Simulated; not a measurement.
PbSe (Cmcm) from a database structure, relaxed with r2SCAN+rVV10. It is orthorhombic, Cmcm (No. 63); conventional cell a = 4.275 Å, b = 11.994 Å, c = 4.433 Å, 28.42 Å³ an atom. Pb is surrounded by 5 Se at 2.81–3.08 Å; Se is surrounded by 5 Pb at 2.81–3.08 Å.

4 runs of a PAW code on this cell differ in the functional (and in the settings that go with it). Levels are in eV from each run's valence top; v1 is the last filled band, c1 the first empty one.

Run A, mean stress -2.5 GPa (compression positive):
```
point     v5     v3     v1    c1    c2    c3
    Γ  -3.07  -1.75  -0.55  4.23  4.32  4.51
    Y  -2.58  -1.71  -0.70  0.92  4.03  4.19
   C₀  -1.25  -1.19  -0.51  1.15  1.21  1.39
    Z  -2.90  -0.98  -0.14  1.31  1.31  2.15
```

Run B, mean stress +0.6 GPa (compression positive):
```
point     v5     v3     v1    c1    c2    c3
    Γ  -3.64  -2.19  -0.85  5.49  5.57  5.97
    Y  -3.12  -2.04  -0.93  1.98  5.44  5.52
   C₀  -1.63  -1.55  -0.62  2.22  2.34  2.47
    Z  -3.45  -1.37  -0.24  2.41  2.41  3.31
```

Run C, mean stress +0.6 GPa (compression positive):
```
point     v5     v3     v1    c1    c2    c3
    Γ  -3.47  -2.04  -0.72  4.93  4.99  5.37
    Y  -2.96  -1.93  -0.81  1.46  4.84  4.95
   C₀  -1.53  -1.45  -0.55  1.72  1.81  1.95
    Z  -3.27  -1.26  -0.15  1.89  1.89  2.76
```

Run D, mean stress +1.0 GPa (compression positive):
```
point     v5     v3     v1    c1    c2    c3
    Γ  -3.18  -1.84  -0.62  4.70  4.77  4.95
    Y  -2.70  -1.79  -0.73  1.27  4.45  4.69
   C₀  -1.36  -1.30  -0.50  1.54  1.64  1.73
    Z  -2.97  -1.11  -0.13  1.74  1.74  2.51
```

Q: Match the runs to LDA, r2SCAN, HSE06, PBE0.

A: A is LDA, B is PBE0, C is HSE06, D is r2SCAN. In order of the gap: LDA 0.69, r2SCAN 1.19, HSE06 1.31, PBE0 1.75 eV.

Spin-unpolarised throughout; all numbers are computed.

Spin-orbit coupling is left out; in compounds of Pb, Bi, Tl or Hg it can lower a gap by up to about 1 eV, split its edges or invert the bands.

The program warns that its thresholds are loose for a hybrid's stress.

The meshes of the hybrids are coarse, so their gaps aren't converged to the digits shown.

Cost: 7 timed runs behind this (inputs of 4 atoms) took 8.1 s to 3.8 min of wall time each (median 43 s), on 2 threads of Arm Neoverse V1. For example: LDA single point, 8.1 s; PBE band structure, 12 s; r2SCAN single point, 18 s; r2SCAN+rVV10 relaxation, 2.3 min; PBE0 single point, 3.8 min; HSE06 single point, 3.8 min. Launch command: `dft run input.yaml --threads 2 --pin off --max-ram 2211MiB --backend cpu --events-out ev --progress --plain --runs-dir out`. The times give a sense of scale, and aren't a controlled comparison. The hosts were shared, so the times are rough. The program was a development build.
